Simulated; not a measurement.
# Formation energy of NbSb2

The computed numbers are results of PBE with spin–orbit coupling (two-component spinors) in a plane-wave PAW code at 420 eV, 8×8×4 k-mesh, Gaussian smearing of 0.05 eV. The datasets are the program's generated set soft_2.

The chain of runs began from a measured cell (COD), expanded in volume.

It takes space group C2/m (No. 12, monoclinic). The conventional cell has a = 10.350 Å, b = 3.677 Å, c = 8.416 Å, α = 90.00°, β = 120.11°, γ = 90.00°. Nb (site symmetry m) has 8 Sb at 2.86 to 3.01 Å and 1 Nb at 3.16 Å as nearest neighbours. Around Sb (site symmetry m) lie 5 Nb at 2.94 to 3.01 Å and 3 Sb at 3.33 to 3.34 Å. Around Sb (site symmetry m) lie 3 Sb at 2.83 to 3.06 Å and 3 Nb at 2.86 to 2.92 Å. (Neighbours are counted to 15 % beyond the shortest distance.)

The elements were computed in their standard states with the same datasets, cutoff and functional. Absolute energies hang on the potentials; compare differences alone.

Energy of the relaxed cell (6 atoms, smearing extrapolated to zero): -35055.782 eV. Elements, in eV/atom: Nb -4553.283, Sb -6486.905.

Q: What is the formation energy?

A: [-35055.782 − (2 × -4553.283 + 4 × -6486.905)] / 6 = -0.27 eV/atom, or -26 kJ per mole of atoms.

The value is for 0 K, without zero-point energy. A negative value shows stability against the elements alone, not against other compounds or structures. The relaxed cell is 4 % larger in volume than the cell of this structure in the Crystallography Open Database (22.25 Å³/atom, 1994).

The run behind this (6 atoms in its input, 3 SCF iterations) needed 9.6 min of wall time on 4 threads of Arm Neoverse V2, with a peak memory of 4.8 GiB. Command: `dft run input.yaml --threads 4 --pin off --max-ram 7168MiB --backend cpu --events-out ev --progress --plain --runs-dir out`. The host was shared, and the program was a development build.
